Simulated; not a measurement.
The system is Mg2Ge.

```
Ge Mg
1.0
     0.00000    3.18900    3.18900
     3.18900    0.00000    3.18900
     3.18900    3.18900    0.00000
Ge Mg
1 2
Direct
  0.00000 0.00000 0.00000
  0.75000 0.75000 0.75000
  0.25000 0.25000 0.25000
```

Program: an electronic-structure code. Alike in all runs: potentials or basis built-in PAW; cell as given; cutoff (eV) 420.

Q: Order these runs on this cell by their pressure, lowest first.
A. level RPBE; spin off; k mesh 7 × 7 × 7; smearing fermi-dirac 0.05 eV; points for each segment of the path 14
B. level LDA; spin SOC, no magnetisation; k mesh 5 × 5 × 5; smearing fermi-dirac 0.05 eV; points for each segment of the path 14
C. level PBE; spin off; k mesh 7 × 7 × 7; smearing gaussian 0.011 eV

A: B (-2.4 GPa), C (1.0 GPa), A (2.6 GPa).

Caveats: the PAW data sets come from PBE, with cores solved anew for the run's functional, which leaves a small shift of forces and pressure (some runs).

Wall times with 3 atoms in the input: PBE single point, 1.2 s; RPBE band structure, 4.6 s; LDA band structure with spin-orbit coupling, 42 s. They ran on one thread of Intel Xeon at 2.3 GHz. Each time covers all that its run computed. The hosts were shared, and the program was a development build.
